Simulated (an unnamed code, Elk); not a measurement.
**Where the states of NbRu lie**

```cif
data_structure
_symmetry_space_group_name_H-M 'Pm-3m'
_symmetry_Int_Tables_number 221
_cell_length_a 3.1840
_cell_length_b 3.1840
_cell_length_c 3.1840
_cell_angle_alpha 90.000
_cell_angle_beta 90.000
_cell_angle_gamma 90.000
_cell_volume 32.28
loop_
_atom_site_label
_atom_site_type_symbol
_atom_site_symmetry_multiplicity
_atom_site_Wyckoff_symbol
_atom_site_fract_x
_atom_site_fract_y
_atom_site_fract_z
_atom_site_occupancy
Nb1 Nb 1 a 0.00000 0.00000 0.00000 1
Ru1 Ru 1 b 0.50000 0.50000 0.50000 1
```

The runs use the primitive cell with vectors (3.184, 0.000, 0.000), (0.000, 3.184, 0.000), (0.000, 0.000, 3.184) Å, to which the k mesh refers.

The cell is COD entry 1523398, as deposited and not checked against the literature; nothing was relaxed.

Spin polarisation is left out, and whether a magnetic state lies lower isn't shown here.

Theory: Elk 11.2.3 with local patches, DFT, PBE, all-electron APW+lo, Dirac cores, scalar-relativistic bands.

Settings: a Γ-centred 9×9×9 k mesh, Fermi–Dirac smearing of 0.0544 eV, R·Kmax = 8 on the mean sphere radius, lmax = 10, no spin polarisation; the unnamed code's LAPW agrees with Elk's plain run of this crystal in finding no gap (where the two part, Elk's levels and gaps are left out).

States per eV and cell, averaged over 0.4 eV, from -7.4 to 6.6 eV, with energies (bin centres) from the Fermi level; empty bins are left out. The partial columns, the largest 3 alone, are parts inside the muffin-tin spheres by angular momentum, or the part between the spheres (interstitial), summed over atoms of an element.

```tsv
E (eV)	total	Ru d	Nb d	interstitial
-7.4	0.04	0.00	0.00	0.02
-7.0	0.10	0.00	0.00	0.06
-6.6	0.15	0.00	0.00	0.09
-6.2	0.22	0.01	0.00	0.12
-5.8	0.37	0.03	0.02	0.19
-5.4	1.29	0.32	0.18	0.54
-5.0	2.47	0.78	0.39	0.95
-4.7	3.32	1.22	0.55	1.17
-4.3	2.66	1.09	0.46	0.88
-3.9	2.88	1.45	0.53	0.77
-3.5	3.94	2.09	0.74	0.95
-3.1	2.34	1.28	0.43	0.53
-2.7	3.23	1.79	0.49	0.75
-2.3	3.50	1.83	0.52	0.87
-2.0	2.42	1.17	0.36	0.64
-1.6	1.21	0.57	0.16	0.34
-1.2	0.70	0.26	0.13	0.22
-0.8	0.66	0.24	0.17	0.18
-0.4	0.89	0.33	0.32	0.19
0.0	2.95	1.26	1.06	0.49
0.4	4.17	1.67	1.60	0.69
0.7	3.35	1.10	1.48	0.59
1.1	2.85	0.88	1.29	0.51
1.5	1.95	0.56	0.92	0.34
1.9	1.11	0.25	0.64	0.17
2.3	1.40	0.28	0.89	0.18
2.7	2.28	0.46	1.49	0.26
3.1	2.13	0.44	1.41	0.22
3.4	0.89	0.22	0.52	0.11
3.8	0.45	0.11	0.22	0.07
4.2	0.60	0.09	0.31	0.12
4.6	0.76	0.10	0.38	0.17
5.0	0.69	0.09	0.31	0.17
5.4	0.63	0.09	0.25	0.16
5.8	0.60	0.09	0.22	0.17
6.1	0.57	0.08	0.19	0.17
6.5	0.53	0.08	0.17	0.16
```

Task: Where is the centre of the filled Ru d states between -15 eV and the top of the filled states?

Result: -3.09 eV from the Fermi level.

Wall times with 2 atoms in the input: unnamed code, 25 s on one thread (processor not recorded). The unnamed code was a development build.
